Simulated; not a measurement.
## Lattice dynamics at Γ of Ba2CaMoO6 (Fm-3m)

Perturbation theory with PBEsol on the PBEsol cell, ground state and force constants on a 4×4×4 mesh. (Simulation; spin polarisation is off.)

Space group Fm-3m (No. 225), cubic; a = 8.336 Å in the conventional setting, 14.48 Å³ an atom. Around Ba lie 12 O at 2.95 Å; around Ca lie 6 O at 2.25 Å; around Mo lie 6 O at 1.92 Å; around O lie 1 Mo at 1.92 Å and 1 Ca at 2.25 Å and 4 Ba at 2.95 Å.

```cif
data_structure
_symmetry_space_group_name_H-M 'Fm-3m'
_symmetry_Int_Tables_number 225
_cell_length_a 8.3357
_cell_length_b 8.3357
_cell_length_c 8.3357
_cell_angle_alpha 90.000
_cell_angle_beta 90.000
_cell_angle_gamma 90.000
_cell_volume 579.20
loop_
_atom_site_label
_atom_site_type_symbol
_atom_site_symmetry_multiplicity
_atom_site_Wyckoff_symbol
_atom_site_fract_x
_atom_site_fract_y
_atom_site_fract_z
_atom_site_occupancy
Ba1 Ba 8 c 0.25000 0.25000 0.75000 1
Ca1 Ca 4 a 0.00000 0.00000 0.00000 1
Mo1 Mo 4 b 0.50000 0.00000 0.00000 1
O1 O 24 e 0.00000 0.00000 0.72980 1
```

Optical modes without the longitudinal term (negative means imaginary):
```
ω (cm⁻¹)  degeneracy  IR intensity, summed over the level ((D/Å)²/amu)
    -102           3                                              0.00
      80           3                                             47.33
      87           3                                              0.00
     149           3                                              0.00
     239           3                                             98.65
     334           3                                              9.00
     387           3                                              0.00
     561           2                                              0.00
     581           3                                            128.12
     806           1                                              0.00
```

One optical level at Γ is imaginary (102i cm⁻¹, printed negative), so this structure is unstable at this level. Of the real levels 4 are infrared active, the strongest at 581 cm⁻¹.

The electronic dielectric tensor ε∞ is 4.90 in all directions. Born charges, averaged over directions: Ba +2.81, Ca +3.36, Mo +7.11, O -2.68 e. The program notes that the ground state's band table doesn't vouch for all the bands that the response reads.

For comparison, on the r2SCAN cell the mean ε∞ is 4.44 with r2SCAN (ground state on 4×4×4; least gap 2.50 eV), 4.79 with PBE (ground state on 4×4×4; least gap 2.18 eV).

The runs are scalar-relativistic, without spin-orbit coupling.

Timing: 8 timed runs behind this took 6.8 to 38 s of wall time each (median 19 s), on 2 threads of AMD EPYC 7R13 (Zen 3), plus one NVIDIA H100 GPU for 3 of the runs. For example: PBE band structure (10 atoms), 6.8 s on 2 threads; r2SCAN single point (10 atoms), 7.3 s on 2 threads; PBEsol relaxation (10 atoms), 19 s on 2 threads; PBE relaxation (10 atoms), 19 s on 2 threads; r2SCAN relaxation (10 atoms), 23 s on 2 threads; PBEsol phonon run, 29 s on one NVIDIA H100 GPU, with 2 threads. The times give a sense of scale, and aren't a controlled comparison. The hosts were shared with other jobs. The program was a development build.
